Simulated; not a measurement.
# NaCrO2 (R-3m): single point with PBE

Aim: the single point of NaCrO2 with PBE.

All numbers are computed with an electronic-structure code; they aren't measurements. Logs are shortened: lines on timing, memory, paths and dates and some standing lists are left out, and cuts for length are marked.

### Step 1. The crystal as given

The structure is trigonal, space group R-3m (No. 166). Conventional cell: a = 2.991 Å, b = 2.991 Å, c = 15.762 Å, α = 90.00°, β = 90.00°, γ = 120.00°. Cr (site symmetry -3m) has 6 O at 2.02 Å as nearest neighbours. Na (site symmetry -3m) is surrounded by 6 O at 2.34 Å. O (site symmetry 3m) has 3 Cr at 2.02 Å as nearest neighbours.

The cell is a database's computed one.

### Step 2. Single point, PBE, collinear spin, ferromagnetic start

Input file input.yaml:

```yaml
crystal:
  lattice:
    - [1.4954021916, 0.8633708579, 5.2541103959]
    - [-1.4954021916, 0.8633708579, 5.2541103959]
    - [0.0, -1.7267417157, 5.2541103959]
  atoms:
    - { symbol: Cr, position: [0.0, 0.0, 0.0], spin: 3.0 }
    - { symbol: Na, position: [0.5, 0.5, 0.5] }
    - { symbol: O, position: [0.73280372, 0.73280372, 0.73280372] }
    - { symbol: O, position: [0.26719628, 0.26719628, 0.26719628] }
hamiltonian:
  xc: pbe
  pseudopotentials: { kind: paw }
magnetization:
  spin_polarized: true
kpoints:
  mp_grid: { grid: [10, 10, 10] }
scf:
  occupations: { method: gaussian, width: 0.011 }
output:
  forces: true
  stress: true
  eigenvalues: true
```

Potentials or basis: built-in PAW.

Started as:

```console
> dft run input.yaml --threads 2 --pin off --max-ram 5632MiB --backend cpu --events-out ev --progress --plain --runs-dir out
```

Log:

```text
Warning: RAYON_NUM_THREADS=2 ignored (pool sized by the plan → 2); use --threads N
basis.fft_grid_basis auto: the FFT boxes are laid along the combinations [[1, 0, -1], [0, 1, -1], [0, 0, 1]] of the cell's own vectors, 2.991, 2.991 and 5.531 Å long. The dense box has 20×20×40 points. Along the cell's own vectors, as sized, it would have 40×40×40, 4.00 times as many. Of the 12 symmetry operations that the crystal satisfies within crystal.symmetry.tolerance (time reversal apart; of a slab, those that keep its plane) the dense box along the cell's own vectors carries 12, and the one as laid loses 8 of those. basis.fft_grid_basis: typed keeps the cell's own vectors: state it where this run's energies or levels are differenced outside the engine with another run's, or held beside a run that keeps those vectors.
Engine: dft, x86_64-unknown-linux-gnu
Pseudopotentials: kind: paw
Pseudopotential: Cr, paw, valence charge 14, recommended cutoff 420 eV (normal), Cr.paw
Pseudopotential: Na, paw, valence charge 9, recommended cutoff 420 eV (normal), Na.paw
Pseudopotential: O, paw, valence charge 6, recommended cutoff 420 eV (normal), O.paw
Functional definition: PBE
  parameter kappa = 0.804
  parameter beta = 0.06672455060314922
  exchange = pbe_x(kappa = kappa, mu = beta*pi^2/3)
  correlation = pbe_c(beta = beta)
Crystal: 4 atoms, lattice volume = 40.701 Å³
Basis set: ecut = 420 eV, 791 PW (Γ), FFT grids on a1−a3, a2−a3, a3, exchange–correlation on 40×40×80 points (8 copies of the dense FFT grid, shifted against one another)
Bands: 23, of which v1, the nominal top of the filled ones, is band 18 counted from 1 (17 counted from 0)
Symmetry: 12 space group operations
Space group: R-3m (ITA 166), of the structure as read, at distance tolerance 3.4e-5 Å
Magnetic group: BNS 166.97 (UNI 1327), of the structure as read, at distance tolerance 3.4e-5 Å
k-points: 116 of 1000
Non-local potential: Cr, projectors of the file, l = 0: 3, l = 1: 2, l = 2: 3, l = 3: 1
Non-local potential: Na, projectors of the file, l = 0: 3, l = 1: 2, l = 2: 1
Non-local potential: O, projectors of the file, l = 0: 2, l = 1: 2, l = 2: 1
PAW form: soft (Blöchl's): semilocal exchange-correlation on the pseudo side does not see the compensation charge
PAW one-centre angular grid: Cr, 590 points (default); XC on 64 Gauss nodes
PAW one-centre angular grid: Na, 110 points (default); XC on 64 Gauss nodes
PAW one-centre angular grid: O, 110 points (default); XC on 64 Gauss nodes
Initial density: superposition of atomic densities (chi_scale 0.1, normalization cell, long waves kept (reshape's long-wave potential 0.10 eV rms))
Starting moments: Σ|m| = 3 μB on 1 of 4 sites
Initial wavefunctions: pseudopotential atomic-orbital guess
Functional: x = pbe(κ = 0.804, μ = 0.2195149727645171), c = pbe(β = 0.06672455060314922)
SCF iter   1: F=—  HF=-6002.241120 eV  |F-HF|=—  |Δ(HF+E_count)|=         —  Δρ=5.21e-2 (↑5.21e-2 ↓4.51e-2)  dr2=1.88e0  dr2_m=3.53e-1  M=3.000 μB ∫|m|=3.051 μB  β_m=0.30  ethr=3.10e-3  ⟨swp⟩=5.0  Hψ=20147  notcnv=0
Mixer restart at iter 1: flushing history
preconditioner: auto → none  [insulator: Δε(μ)=0.836 eV  Ē_g=16.185 eV  σ=0.011 eV  W_gap=1.00  n_scr=16 (ndim 8)  ℏωp=29.1 eV  f_vac=0.000  D(μ)=0.00/eV (n_scr^D=0)  ε∞_Penn≈4.2]
SCF iter   2: F=—  HF=-6001.715483 eV  |F-HF|=—  |Δ(HF+E_count)|=   5.26e-1  Δρ=3.88e-2 (↑3.88e-2 ↓2.58e-2)  dr2=3.76e-1  dr2_m=2.27e-1  M=3.000 μB ∫|m|=3.068 μB  β_m=0.44  ethr=3.10e-3  ⟨swp⟩=2.1  Hψ=11191  notcnv=0  defer=165
SCF iter   3: F=—  HF=-6001.641604 eV  |F-HF|=—  |Δ(HF+E_count)|=   7.39e-2  Δρ=1.37e-2 (↑1.37e-2 ↓1.35e-2)  dr2=1.54e-1  dr2_m=3.00e-2  M=3.000 μB ∫|m|=3.049 μB  β_m=0.46  ethr=1.08e-3  ⟨swp⟩=2.0  Hψ=10822  notcnv=0  defer=165
SCF iter   4: F=—  HF=-6001.647576 eV  |F-HF|=—  |Δ(HF+E_count)|=   5.97e-3  Δρ=7.57e-3 (↑7.57e-3 ↓5.74e-3)  dr2=2.99e-2  dr2_m=5.98e-3  M=3.000 μB ∫|m|=3.054 μB  β_m=0.44  ethr=4.39e-4  ⟨swp⟩=2.2  Hψ=8508  notcnv=0  defer=165
SCF iter   5: F=—  HF=-6001.643595 eV  |F-HF|=—  |Δ(HF+E_count)|=   3.98e-3  Δρ=1.65e-3 (↑1.65e-3 ↓1.30e-3)  dr2=8.04e-4  dr2_m=5.47e-4  M=3.000 μB ∫|m|=3.047 μB  β_m=0.48  ethr=8.56e-5  ⟨swp⟩=2.3  Hψ=9962  notcnv=0  defer=182
SCF iter   6: F=—  HF=-6001.644078 eV  |F-HF|=—  |Δ(HF+E_count)|=   4.83e-4  Δρ=5.71e-4 (↑5.71e-4 ↓5.27e-4)  dr2=2.99e-5  dr2_m=9.86e-5  M=3.000 μB ∫|m|=3.045 μB  β_m=0.74  ethr=2.30e-6  ⟨swp⟩=2.0  Hψ=10444  notcnv=0  defer=183
SCF iter   7: F=—  HF=-6001.644199 eV  |F-HF|=—  |Δ(HF+E_count)|=   1.21e-4  Δρ=1.46e-4 (↑1.46e-4 ↓1.04e-4)  dr2=9.49e-6  dr2_m=4.82e-6  M=3.000 μB ∫|m|=3.042 μB  β_m=0.74  ethr=8.54e-8  ⟨swp⟩=2.0  Hψ=9794  notcnv=0  defer=183
SCF iter   8: F=—  HF=-6001.644199 eV  |F-HF|=—  |Δ(HF+E_count)|=   2.05e-7  Δρ=4.50e-5 (↑4.50e-5 ↓4.17e-5)  dr2=3.98e-7  dr2_m=5.90e-7  M=3.000 μB ∫|m|=3.041 μB  β_m=0.81  ethr=2.71e-8  ⟨swp⟩=2.0  Hψ=8230  notcnv=0  defer=183
SCF iter   9: F=—  HF=-6001.644199 eV  |F-HF|=—  |Δ(HF+E_count)|=   7.70e-8  Δρ=8.45e-6 (↑8.45e-6 ↓4.33e-6)  dr2=5.58e-8  dr2_m=4.97e-9  M=3.000 μB ∫|m|=3.041 μB  β_m=0.84  ethr=1.14e-9  ⟨swp⟩=2.0  Hψ=9341  notcnv=0  defer=183
SCF iter  10: F=-6001.644199 eV  HF=-6001.644199 eV  |F-HF|=6.18e-11  |Δ(HF+E_count)|=   1.01e-8  Δρ=6.63e-7 (↑5.46e-7 ↓6.63e-7)  dr2=2.52e-10  dr2_m=9.24e-11  M=3.000 μB ∫|m|=3.041 μB  ethr=1.59e-10  ⟨swp⟩=4.6  Hψ=18857  notcnv=0
SCF 1 converged in 10 iterations: F = -6001.644199 eV  dr2 = 2.52e-10
SCF converged after 10 iterations
Magnetization: 3.0000 μB (19.0000 up, 16.0000 down)
Absolute magnetization: 3.0430 μB (∫|ρ↑−ρ↓|, with the PAW one-centre terms)
Spin contamination: 0.0179 ħ² per cell (⟨S²⟩ above its minimum at these occupations)
Per-site moments (μB) at R_I (Å): [(2.4260507989552287, 0.832022754368431), (0.00017598503651344055, 0.9667414355735523), (0.02545096393327049, 0.832022754368431), (0.025450963933270676, 0.832022754368431)]
Free energy (F): -6001.644199 eV
Harris-Foulkes:  -6001.644199 eV  (|F-HF|=6.18e-11)
Internal energy: -6001.644199 eV  (E = F + TS)
E sigma→0 (E₀):  -6001.644199 eV
Fermi energy:    11.342860 eV
--- Per-component energies (eV) ---
  E_band       = -398.565935
  E_kinetic    = 814.406092
  E_local      = -3313.452683  (includes V_loc(G=0)·N_el)
  E_nonlocal   = 292.777085
  E_hartree    = 1287.816096
  E_xc         = -326.865766
  E_vxc        = -417.382615  (∫ρ·V_xc dr)
  E_paw        = -1775.341491  (= ΣΔE_a)
  E_vpaw       = -350.550534  (= ΣTr[D̂ρ^β])
  E_aug_tail   = 0.005167  (compensation charges beyond the density's cutoff)
  E_ewald      = -2980.988699
  E_smearing   = -0.000000  (= −TS)
  E_closure    = 0.000000  (closes the sum)
  Σ components = -6001.644199   (vs F -6001.644199, Δ=0.00e0)
--- Forces (eV/Å), atoms counted from 1 ---
  atom   1  Cr     0.00000000     0.00000000     0.00000000
  atom   2  Na    -0.00000000     0.00000000     0.00000000
  atom   3  O      0.00000000    -0.00000000    -0.03996412
  atom   4  O      0.00000000     0.00000000     0.03996412
  max |Σ_I F_I| component: 6.94e-18 eV/Å
--- Stress (GPa, compression-positive) ---
        4.454417       0.000000       0.000000
        0.000000       4.454417      -0.000000
        0.000000      -0.000000       3.944021
  P = ⅓ Tr σ = 4.2843 GPa (42.843 kbar)
--- Band table (eV; the first three rows and the last of 232) ---
  k-point 0 ↑: bands = ["-62.2098", "-40.7325", "-33.5726", "-33.4872", "-33.4872", "-12.7249", "-12.5707", "-12.5707", "-8.9273", "-7.3907", "3.8967", "5.4406", "5.4406", "7.9579", "8.2498", "8.2498", "9.4851", "9.4851", "10.4542", "13.3573", "13.3573", "13.8718", "17.7451"]
  k-point 1 ↑: bands = ["-62.2081", "-40.7301", "-33.5696", "-33.5035", "-33.4908", "-12.7146", "-12.5996", "-12.5758", "-8.8188", "-7.4131", "4.0573", "5.2911", "5.5109", "7.5899", "7.9564", "8.0583", "9.6440", "9.7402", "10.4905", "13.0925", "13.3213", "14.3475", "18.1991"]
  k-point 2 ↑: bands = ["-62.2034", "-40.7238", "-33.5621", "-33.5458", "-33.5003", "-12.6888", "-12.6712", "-12.5892", "-8.5323", "-7.4669", "4.4642", "5.0393", "5.6844", "6.4076", "7.4831", "8.1041", "9.7358", "10.0943", "10.5627", "12.6670", "13.2650", "15.4696", "19.0305"]
  k-point 115 ↓: bands = ["-59.2375", "-40.7333", "-30.6086", "-30.5960", "-30.5960", "-12.7519", "-12.5713", "-12.5713", "-8.5800", "-7.5732", "5.2193", "6.0090", "6.0090", "6.7516", "8.2140", "8.2140", "12.6051", "12.6051", "13.3309", "14.7163", "14.7163", "15.9461", "17.2848"]
```

Run time: 3.7 s. Hardware: 2 threads of Intel Xeon 6975P-C (Granite Rapids), shared host; peak memory 0.49 GiB.

What came out:

```yaml
Free_energy: -6001.6442 eV
Pressure: 4.3 GPa
Largest_force: 0.040 eV/Å
Band_gap_on_the_k_mesh: 1.33 eV, indirect (least direct gap 1.55 eV)
Net_moment: 3.00 μB per cell
Absolute_moment: 3.04 μB per cell
Site_moments: Cr +2.43; Na +0.00; O +0.03 μB
```

Forces on the atoms (eV/Å):
```
Cr   0.000  0.000  0.000
Na   0.000  0.000  0.000
O    0.000  0.000 -0.040
O    0.000  0.000  0.040
```

Caveat: the pressure holds a Pulay correction of +0.6 GPa for the finite cutoff; a cell with one magnetic atom can't hold antiferromagnetic order, which such compounds often take.
